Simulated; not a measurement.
# Cd2SeS (P3m1): settings compared

Aim: see how the results for Cd2SeS move with the level of theory and the settings. Levels: HSE06, PBE0. Tasks: band structure.

Program: an electronic-structure code. These are calculated values, not measurements. Logs are shortened: lines on timing, memory, paths and dates and some standing lists are left out, and cuts for length are marked.

### 1 Starting point

The structure is trigonal, space group P3m1 (No. 156). The conventional cell has a = 4.298 Å, b = 4.298 Å, c = 7.008 Å, α = 90.00°, β = 90.00°, γ = 120.00°. Cd (site symmetry 3m) is surrounded by 3 S at 2.60 Å and 1 Se at 2.69 Å. Cd (site symmetry 3m) is surrounded by 1 S at 2.58 Å and 3 Se at 2.66 Å. Se (site symmetry 3m) has 4 Cd at 2.66 to 2.69 Å as nearest neighbours. S (site symmetry 3m) has 4 Cd at 2.58 to 2.60 Å as nearest neighbours.

The cell comes from a database or a generator and needn't be the stable form of this composition.

### 2 Band structure, HSE06

input

```
crystal:
  lattice:
    - [4.2976524075, 0.0, 0.0]
    - [-2.1488262038, 3.7218761616, 0.0]
    - [0.0, 0.0, 7.0078730001]
  atoms:
    - { symbol: Cd, position: [0.3333333333, 0.6666666667, 0.009644] }
    - { symbol: Cd, position: [0.0, 0.0, 0.490227] }
    - { symbol: Se, position: [0.3333333333, 0.6666666667, 0.625746] }
    - { symbol: S, position: [0.0, 0.0, 0.122382] }
hamiltonian:
  xc: hse06
  pseudopotentials: { kind: paw }
kpoints:
  mp_grid: { grid: [6, 6, 4] }
  band_path:
    path:
      - [[0.0, 0.0, 0.0], [0.5, 0.0, 0.0], [0.3333333333, 0.3333333333, 0.0], [0.0, 0.0, 0.0], [0.0, 0.0, 0.5], [0.5, 0.0, 0.5], [0.3333333333, 0.3333333333, 0.5], [0.0, 0.0, 0.5]]
      - [[0.5, 0.0, 0.5], [0.5, 0.0, 0.0]]
      - [[0.3333333333, 0.3333333333, 0.0], [0.3333333333, 0.3333333333, 0.5]]
    npoints: 4
scf:
  occupations: { method: fermi_dirac, width: 0.05 }
  n_extra_bands: 10
output:
  forces: true
  stress: true
  eigenvalues: true
  fatbands: false
  write_density: true
  write_potential: true
  elf: true
  volumetric_format: npy
```

Potentials or basis: built-in PAW.

Standard output:

```text
Warning: output.stress: scf.convergence.dr2_threshold = 1e-7 eV (the SCF's general default) is looser than the 4e-10 eV advised for a printed stress (1e-10 eV for each atom of the cell: 4). What an SCF threshold leaves in a stress goes as its square root, and in the free energy as the threshold itself, and one threshold admits the most on a small cell: of the crystals measured, under no hybrid functional and no lock of the moments, on runs that ended without the residual-converged pass, on stresses that held no estimate of that error, the worst erred by over 100 MPa in a component at 1e-7 eV an atom and by under 5 at 1e-10. Set scf.convergence.dr2_threshold to 4e-10 eV or tighter. The threshold is an SCF's pass mark: one that does not reach it within its budget of iterations ends unconverged, or closes short of it on a stop that the run arms, and scf.convergence.dr2_threshold's page says what that costs each kind of run
Warning: output.stress: scf.exx.energy_threshold = 1e-6 eV is looser than the 4e-8 eV advised for a stress under a hybrid functional (1e-8 eV for each atom of the cell: 4). Every SCF of the exchange loop can meet its threshold on dr2 while the loop round them stops early: no threshold on dr2 bounds what that leaves in the stress. Set scf.exx.energy_threshold to 4e-8 eV or tighter. The threshold is the loop's pass mark: a loop that does not reach it within its budget of cycles ends unconverged, and scf.exx.energy_threshold's page has the law
scf.n_extra_bands = 10 over 31 filled bands (N_el = 62.0): the run solves 41 bands
GPUs: using 1 of 1 available (devices: 1).
Engine: dft, x86_64-unknown-linux-gnu
Pseudopotentials: kind: paw
Pseudopotential: Cd, paw, valence charge 20, recommended cutoff 420 eV (normal), Cd.paw
Pseudopotential: Se, paw, valence charge 16, recommended cutoff 420 eV (normal), Se.paw
Pseudopotential: S, paw, valence charge 6, recommended cutoff 420 eV (normal), S.paw
Functional definition: HSE06
  parameter a = 0.25
  parameter omega = 0.11/bohr
  exchange = pbe_x - a*pbe_x_sr(omega) + a*exact_x_sr(omega)
  correlation = pbe_c
device memory: the entry about to start is reckoned to put 1.4 GiB on a device that reports 39.6 GiB free (of which the cap on the GPU budget leaves the run 18.0 GiB)
GPU FFT provider: cuFFT
GPU libraries: cuBLAS 13.8.2, cuFFT 12.4.0, cuSOLVER 12.3.4
Crystal: 4 atoms, lattice volume = 112.093 Å³
Basis set: ecut = 420 eV, 2189 PW (Γ), exchange–correlation on 60×60×96 points (8 copies of the dense FFT grid, shifted against one another)
Bands: 41, of which v1, the nominal top of the filled ones, is band 31 counted from 1 (30 counted from 0)
Symmetry: 6 space group operations
Space group: P3m1 (ITA 156), of the structure as read, at distance tolerance 4.8e-5 Å
k-points: 24 of 144 (time reversal used)
Non-local potential: Cd, projectors of the file, l = 0: 3, l = 1: 2, l = 2: 2, l = 3: 1
Non-local potential: Se, projectors of the file, l = 0: 2, l = 1: 2, l = 2: 3, l = 3: 1
Non-local potential: S, projectors of the file, l = 0: 2, l = 1: 2, l = 2: 2
PAW form: soft (Blöchl's): semilocal exchange-correlation on the pseudo side does not see the compensation charge
PAW frozen core: Cd, regenerated for the run's functional, and the local potential with it (the file was generated under x = pbe(κ = 0.804, μ = 0.2195149727645171), c = pbe(β = 0.06672455060314922))
[... 66 lines left out ...]
device memory: the entry about to start is reckoned to put 0.9 GiB on a device that reports 38.4 GiB free (of which the cap on the GPU budget leaves the run 18.0 GiB)
NSCF: frozen V_eff on 39 k-points, pencils in batches of 32, up to order 184
hybrid SCF converged: 3 outer / 15 inner (+3 warm-up), last move |dexx| = 6.61e-10 eV, tail = 2.09e-10 eV
Stability not checked: this state was not tested for a lower state beside it, because the functional holds exact exchange (a hybrid, or Hartree-Fock), whose exchange loop this test does not read (fock_operator; see scf.lower_state_search)
Free energy (F): -22892.289393 eV
Frozen-core exchange: fock
Harris-Foulkes:  -22892.289393 eV  (|F-HF|=2.91e-11)
Internal energy: -22892.289393 eV  (E = F + TS)
E sigma→0 (E₀):  -22892.289393 eV
Fermi energy:    6.775244 eV
--- Per-component energies (eV) ---
  E_band       = -1606.237688
  E_kinetic    = 1234.228108
  E_local      = -10822.425486  (includes V_loc(G=0)·N_el)
  E_nonlocal   = -498.996316
  E_hartree    = 5077.728207
  E_xc         = -442.642408
  E_vxc        = -498.297587  (∫ρ·V_xc dr)
  E_exx        = -256.055508  (= α·E_x^exact, valence–valence)
  E_paw        = -10543.696828  (= ΣΔE_a)
  E_vpaw       = -664.091642  (= ΣTr[D̂ρ^β])
  E_aug_tail   = -0.000592  (compensation charges beyond the density's cutoff)
  E_ewald      = -6638.060231
  E_core_change = -2.368339  (= ΣΔE_core)
  E_smearing   = -0.000000  (= −TS)
  E_closure    = 0.000000  (closes the sum)
  Σ components = -22892.289393   (vs F -22892.289393, Δ=0.00e0)
--- Forces (eV/Å), atoms counted from 1 ---
  atom   1  Cd     0.00000000     0.00000000     0.02077082
  atom   2  Cd    -0.00000000    -0.00000000    -0.02161766
  atom   3  Se     0.00000000     0.00000000     0.00038062
  atom   4  S     -0.00000000    -0.00000000     0.00047453
  max |Σ_I F_I| component: 8.32e-6 eV/Å
--- Stress (GPa, compression-positive) ---
       -1.477392       0.000000      -0.000000
        0.000000      -1.477392      -0.000000
        0.000000      -0.000000      -1.518076
  P = ⅓ Tr σ = -1.4910 GPa (-14.910 kbar)
--- Band table (eV; the first three rows and the last of 24) ---
  k-point 0: bands = ["-100.7041", "-100.5990", "-60.4456", "-60.4315", "-60.4315", "-60.3332", "-60.3332", "-60.3191", "-44.1010", "-44.0971", "-44.0971", "-44.0896", "-44.0896", "-7.4663", "-7.0855", "-3.0731", "-3.0731", "-3.0524", "-2.9463", "-2.9463", "-2.7543", "-2.7543", "-2.6392", "-2.6392", "-2.3587", "1.4939", "4.9684", "4.9684", "5.7533", "5.9366", "5.9366", "7.5593", "9.2882", "13.0606", "13.0606", "13.3694", "14.2025", "14.2025", "14.4569", "16.4733", "16.4733"]
  k-point 1: bands = ["-100.7041", "-100.5990", "-60.4456", "-60.4315", "-60.4315", "-60.3332", "-60.3332", "-60.3191", "-44.1010", "-44.0971", "-44.0971", "-44.0896", "-44.0896", "-7.4102", "-7.1371", "-3.0704", "-3.0704", "-3.0047", "-2.9539", "-2.9539", "-2.7475", "-2.7475", "-2.6419", "-2.6419", "-2.5362", "2.0203", "4.7546", "5.0373", "5.0373", "5.8546", "5.8546", "8.4452", "9.3735", "12.8495", "13.1340", "13.1340", "13.8283", "13.9117", "13.9117", "16.8034", "16.9594"]
  k-point 2: bands = ["-100.7041", "-100.5990", "-60.4456", "-60.4314", "-60.4314", "-60.3332", "-60.3332", "-60.3191", "-44.1010", "-44.0971", "-44.0971", "-44.0896", "-44.0896", "-7.3004", "-7.2425", "-3.0672", "-3.0672", "-2.9617", "-2.9617", "-2.8768", "-2.7803", "-2.7403", "-2.7403", "-2.6451", "-2.6451", "3.1679", "3.3689", "5.1232", "5.1232", "5.7556", "5.7556", "9.1694", "9.4485", "12.5393", "13.0711", "13.3696", "13.3696", "13.4874", "13.4874", "17.2875", "17.4768"]
  k-point 23: bands = ["-100.7041", "-100.5991", "-60.4457", "-60.4316", "-60.4313", "-60.3333", "-60.3330", "-60.3191", "-44.1010", "-44.0971", "-44.0970", "-44.0896", "-44.0896", "-7.0456", "-6.9517", "-2.9397", "-2.9374", "-2.8873", "-2.8485", "-2.7608", "-2.7477", "-2.6810", "-2.6703", "-2.2363", "-2.2154", "1.7211", "1.8703", "3.2768", "3.6322", "4.5895", "4.8799", "10.8305", "10.8551", "12.4779", "12.8000", "12.9328", "13.6273", "15.8044", "15.9336", "16.0087", "16.3321"]
```

bands.tsv:

```text
[... 60 lines left out ...]
5.957069	-107.479347	-107.374306	-67.220909	-67.206832	-67.206553	-67.108541	-67.108291	-67.094368	-50.876246	-50.872310	-50.872284	-50.864828	-50.864815	-13.820841	-13.726969	-9.714994	-9.712672	-9.662533	-9.623748	-9.535998	-9.522908	-9.456291	-9.445583	-9.011554	-8.990633	-5.054150	-4.904985	-3.498473	-3.143054	-2.185697	-1.895367	4.055230	4.079892	5.702701	6.024751	6.157546	6.852036	9.029144	9.158353	9.233455	9.556854
```

rho_z.tsv:

```text
# z_ang	rho[e/angstrom^3]
# format = dft-planar-average/11
# lattice	4.297652408	0.000000000	0.000000000
# lattice	-2.148826204	3.721876162	0.000000000
# lattice	0.000000000	0.000000000	7.007873000
# sites	4
# site	48	-0.000000000	2.481250774	0.067583927
# site	48	0.000000000	-0.000000000	3.435448557
# site	34	-0.000000000	2.481250774	4.385148498
# site	16	0.000000000	-0.000000000	0.857637513
0.000000	1.376256e0
0.145997	1.409660e0
0.291995	1.245961e0
0.437992	9.703048e-1
0.583989	6.930997e-1
0.729987	4.870181e-1
[... 40 lines left out ...]
6.715878	8.205505e-1
6.861876	1.149372e0
```

Run time: 2.2 min. Hardware: 1 × NVIDIA H100 80GB HBM3 with 2 threads of AMD EPYC 7R13 (Zen 3), shared host; peak memory 4.1 GiB.

What came out:

| Item | Value |
| --- | --- |
| Free energy | -22892.2894 eV |
| Pressure | -1.5 GPa |
| Largest force | 0.022 eV/Å |
| Band gap on the k mesh | 1.62 eV, direct |
| Band gap along the path | 1.62 eV, direct |

Forces on the atoms (eV/Å):
```
Cd   0.000  0.000  0.021
Cd   0.000  0.000 -0.022
Se   0.000  0.000  0.000
S    0.000  0.000  0.000
```

Levels at the corners of the path, in eV from the valence-band top:
```csv
point,band 28,band 29,band 30,band 31,band 32,band 33,band 34,band 35
Γ,-0.97,-0.18,0.00,0.00,1.62,3.35,7.12,7.12
M,-2.70,-1.98,-1.38,-0.78,4.22,4.48,5.73,7.11
K,-3.12,-2.04,-1.82,-1.72,5.28,5.55,5.98,7.82
Γ,-0.97,-0.18,0.00,0.00,1.62,3.35,7.12,7.12
A,-0.81,-0.81,-0.18,-0.18,3.23,3.51,6.60,7.13
L,-1.69,-1.57,-1.28,-1.14,3.99,4.03,5.88,6.07
H,-2.66,-2.30,-1.35,-1.06,4.89,4.92,6.54,6.86
A,-0.81,-0.81,-0.18,-0.18,3.23,3.51,6.60,7.13
L,-1.69,-1.57,-1.28,-1.14,3.99,4.03,5.88,6.07
M,-2.70,-1.98,-1.38,-0.78,4.22,4.48,5.73,7.11
K,-3.12,-2.04,-1.82,-1.72,5.28,5.55,5.98,7.82
H,-2.66,-2.30,-1.35,-1.06,4.89,4.92,6.54,6.86
```

Caveat: the PAW data sets come from PBE, with cores solved anew for the run's functional, which leaves a small shift of forces and pressure; the thresholds are loose for stress.

### 3 Band structure, PBE0

input: that of step 2 with these lines changed.

```diff
@@ -11,3 +11,3 @@
 hamiltonian:
-  xc: hse06
+  xc: pbe0
   pseudopotentials: { kind: paw }
@@ -29,5 +29 @@
   fatbands: false
-  write_density: true
-  write_potential: true
-  elf: true
-  volumetric_format: npy
```

Potentials or basis: built-in PAW.

Standard output:

```text
Warning: output.stress: scf.convergence.dr2_threshold = 1e-7 eV (the SCF's general default) is looser than the 4e-10 eV advised for a printed stress (1e-10 eV for each atom of the cell: 4). What an SCF threshold leaves in a stress goes as its square root, and in the free energy as the threshold itself, and one threshold admits the most on a small cell: of the crystals measured, under no hybrid functional and no lock of the moments, on runs that ended without the residual-converged pass, on stresses that held no estimate of that error, the worst erred by over 100 MPa in a component at 1e-7 eV an atom and by under 5 at 1e-10. Set scf.convergence.dr2_threshold to 4e-10 eV or tighter. The threshold is an SCF's pass mark: one that does not reach it within its budget of iterations ends unconverged, or closes short of it on a stop that the run arms, and scf.convergence.dr2_threshold's page says what that costs each kind of run
Warning: output.stress: scf.exx.energy_threshold = 1e-6 eV is looser than the 4e-8 eV advised for a stress under a hybrid functional (1e-8 eV for each atom of the cell: 4). Every SCF of the exchange loop can meet its threshold on dr2 while the loop round them stops early: no threshold on dr2 bounds what that leaves in the stress. Set scf.exx.energy_threshold to 4e-8 eV or tighter. The threshold is the loop's pass mark: a loop that does not reach it within its budget of cycles ends unconverged, and scf.exx.energy_threshold's page has the law
[... 133 lines left out ...]
  k-point 2: bands = ["-101.1455", "-101.0396", "-60.8809", "-60.8667", "-60.8667", "-60.7676", "-60.7676", "-60.7536", "-44.5007", "-44.4969", "-44.4969", "-44.4893", "-44.4893", "-7.7322", "-7.6730", "-3.4898", "-3.4898", "-3.3834", "-3.3834", "-3.3002", "-3.2033", "-3.1618", "-3.1618", "-3.0658", "-3.0658", "2.7561", "2.9603", "4.7520", "4.7520", "5.3979", "5.3979", "9.4925", "9.7645", "12.8922", "13.4280", "13.7263", "13.7263", "13.8427", "13.8427", "17.6313", "17.8213"]
  k-point 23: bands = ["-101.1455", "-101.0396", "-60.8809", "-60.8668", "-60.8665", "-60.7677", "-60.7675", "-60.7536", "-44.5008", "-44.4968", "-44.4968", "-44.4894", "-44.4894", "-7.4751", "-7.3800", "-3.3623", "-3.3600", "-3.3098", "-3.2703", "-3.1829", "-3.1694", "-3.1025", "-3.0917", "-2.6576", "-2.6362", "1.2939", "1.4443", "2.8644", "3.2231", "4.2083", "4.5071", "11.1733", "11.1993", "12.8209", "13.1672", "13.2800", "13.9970", "16.1641", "16.3090", "16.3690", "16.7084"]
```

Run time: 2.1 min. Hardware: 1 × NVIDIA H100 80GB HBM3 with 2 threads of AMD EPYC 7R13 (Zen 3), shared host; peak memory 4.1 GiB.

What came out:

- Free energy: -22891.1046 eV
- Pressure: -1.6 GPa
- Largest force: 0.022 eV/Å
- Band gap on the k mesh: 2.24 eV, direct
- Band gap along the path: 2.24 eV, direct

Forces on the atoms (eV/Å):
```
Cd   0.000  0.000  0.021
Cd   0.000  0.000 -0.022
Se   0.000  0.000  0.000
S    0.000  0.000  0.001
```

Levels at the corners of the path, in eV from the valence-band top:
| point | band 28 | band 29 | band 30 | band 31 | band 32 | band 33 | band 34 | band 35 |
| --- | --- | --- | --- | --- | --- | --- | --- | --- |
| Γ | -0.99 | -0.18 | 0.00 | 0.00 | 2.24 | 4.02 | 7.83 | 7.83 |
| M | -2.76 | -2.02 | -1.41 | -0.80 | 4.91 | 5.16 | 6.42 | 7.82 |
| K | -3.19 | -2.09 | -1.86 | -1.77 | 5.95 | 6.27 | 6.70 | 8.52 |
| Γ | -0.99 | -0.18 | 0.00 | 0.00 | 2.24 | 4.02 | 7.83 | 7.83 |
| A | -0.83 | -0.83 | -0.19 | -0.19 | 3.91 | 4.18 | 7.31 | 7.84 |
| L | -1.73 | -1.60 | -1.31 | -1.17 | 4.67 | 4.70 | 6.58 | 6.77 |
| H | -2.72 | -2.36 | -1.38 | -1.08 | 5.59 | 5.61 | 7.23 | 7.58 |
| A | -0.83 | -0.83 | -0.19 | -0.19 | 3.91 | 4.18 | 7.31 | 7.84 |
| L | -1.73 | -1.60 | -1.31 | -1.17 | 4.67 | 4.70 | 6.58 | 6.77 |
| M | -2.76 | -2.02 | -1.41 | -0.80 | 4.91 | 5.16 | 6.42 | 7.82 |
| K | -3.19 | -2.09 | -1.86 | -1.77 | 5.95 | 6.27 | 6.70 | 8.52 |
| H | -2.72 | -2.36 | -1.38 | -1.08 | 5.59 | 5.61 | 7.23 | 7.58 |

Caveat: the PAW data sets come from PBE, with cores solved anew for the run's functional, which leaves a small shift of forces and pressure; the thresholds are loose for stress.
